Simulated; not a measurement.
NbTe2 under changes of volume

One of the cells (28.563 Å³/atom); the others are scaled copies at fixed shape and fractional positions:

```
Te Nb
1.0
     3.72046    0.00000    0.00000
    -1.86023    3.22202    0.00000
     0.00000    0.00000    7.14827
Te Nb
2 1
Direct
  0.33333 0.66667 0.25437
  0.66667 0.33333 0.74563
  0.00000 0.00000 0.00000
```

Measurements of this composition are mostly on another form, of space group No. 12.

```yaml
Program: an electronic-structure code
Functional: LDA
Potentials_or_basis: all-electron LAPW, scalar-relativistic
Cutoff: 217 eV (chosen from the basis error)
Basis_error_allowed: 0.002 eV/atom
k_mesh: 8 × 8 × 4
Occupations: fermi-dirac, width 0.05 eV
Spin: no spin polarisation
```

| volume (Å³/atom) | energy over the lowest point (meV/atom) | pressure (GPa) | largest force (eV/Å) |
| --- | --- | --- | --- |
| 26.849 | 0.00 | -0.4 | 0.429 |
| 27.421 | 4.83 | -2.2 | 0.164 |
| 27.992 | 15.53 | -3.7 | 0.083 |
| 28.563 | 31.47 | -5.1 | 0.311 |
| 29.134 | 52.07 | -6.3 | 0.523 |
| 29.706 | 76.83 | -7.4 | 0.720 |
| 30.277 | ? | ? | ? |

Task: What does the run at 30.277 Å³/atom give?

Result: Energy over the lowest point 105.28 meV/atom; pressure -8.4 GPa; largest force 0.903 eV/Å.

Worked out: A Birch-Murnaghan fit of order 3 (a polynomial in V^(-2/3)) to the other rows has its minimum at 26.71 Å³/atom, just outside them, with B0 = V·E''(V) = 89 GPa and B' = 4.5 at fixed shape and positions, which overstates the stiffness. It gives 105.23 meV/atom at 30.277 Å³/atom, against the run's 105.28, and -dE/dV = -8.4 GPa, against -8.4.

Energies are extrapolated to zero smearing.

Timing: 7 timed runs behind this (LDA single point; inputs of 3 atoms) needed 14 to 18 s of wall time each (median 16 s), on 2 threads of Intel Xeon at 2.7 GHz. Launch command: `dft run input.yaml --threads 2 --pin off --max-ram 6144MiB --backend cpu --events-out ev --progress --plain --runs-dir out`. The hosts were shared with other jobs. The program was a development build.
